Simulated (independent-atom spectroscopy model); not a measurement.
**KMnP: microprobe k-ratios**

Material: KMnP, density 2.963 g/cm³ (from a cell in the Crystallography Open Database). k-ratios are calculated against notional pure-element standards by Monte Carlo with 8000 tracks; absorption is included, secondary fluorescence is not, and H to Be give no line.

Input settings:

```yaml
task: "epma"
elements: ["K", "Mn", "P"]
counts: [1, 1, 1]
density: 2.963   # g/cm^3
beam_energy: 20.0   # keV
take_off_angle: 40   # deg
```

Beam 20 keV at normal incidence, take-off angle 40°.

| line | mass share (%) | k-ratio | k / mass fraction | escaping fraction | mean depth (nm) |
| --- | --- | --- | --- | --- | --- |
| K Kα | 31.3 | 0.288 | 0.92 | 0.84 | 930 |
| Mn Kα | 43.9 | 0.398 | 0.91 | 0.93 | 820 |
| P Kα | 24.8 | 0.202 | 0.82 | 0.69 | 980 |

Run: 1.0 s of CPU time on 1 thread of Intel(R) Xeon(R) Processor @ 2.60GHz (shared host), peak memory 0.87 GiB. The time includes the standards where they had not yet been cached.
